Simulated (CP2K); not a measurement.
SiNi3 under changes of volume

One of the cells (11.109 Å³/atom); the others are scaled copies at fixed shape and fractional positions:

```
Ni Si
1.0
     3.54200    0.00000    0.00000
     0.00000    3.54200    0.00000
     0.00000    0.00000    3.54200
Ni Si
3 1
Direct
  0.50000 0.50000 0.00000
  0.50000 0.00000 0.50000
  0.00000 0.50000 0.50000
  0.00000 0.00000 0.00000
```

* Program: CP2K 2026.2
* Functional: LDA
* Potentials or basis: GTH_POTENTIALS Ni GTH-PADE-q18, Si GTH-PADE-q4; TZVP-MOLOPT-SR-GTH, TZVP-MOLOPT-PBE-GTH basis
* Density cutoff: 8163 eV
* k mesh: 8 × 8 × 8
* Occupations: fermi-dirac, width 0.01 eV
* Spin: collinear spin, ferromagnetic start
* Starting moments: [1.0, 1.0, 1.0, 0.0] μB

```tsv
volume (Å³/atom)	energy over the lowest point (meV/atom)	pressure (GPa)
10.443	0.00	-10.0
10.665	16.99	-14.4
10.887	39.70	-18.3
11.109	67.44	-21.7
11.331	99.58	-24.6
11.554	135.59	-27.2
11.776	?	?
```

Task: What does the run at 11.776 Å³/atom give?

Result: Energy over the lowest point 174.98 meV/atom; pressure -29.5 GPa.

Worked out: A Birch-Murnaghan fit of order 3 (a polynomial in V^(-2/3)) to the other rows has no minimum within the range. It gives 174.74 meV/atom at 11.776 Å³/atom, against the run's 174.98, and -dE/dV = -29.3 GPa, against -29.5.

Energies are extrapolated to zero smearing.

Caveats: the basis of atomic orbitals isn't converged, which shifts pressures, moduli and gaps.

Cost: 7 timed runs behind this (LDA single point; inputs of 4 atoms) took 68 s to 1.9 min of wall time each (median 1.8 min), on 3 MPI ranks of Arm Neoverse V1. Launch command: `OMP_NUM_THREADS=1 mpirun -n 3 cp2k.psmp -i sini3_eos.inp -o sini3_eos.out`. The hosts were shared with other jobs, which can slow a run.
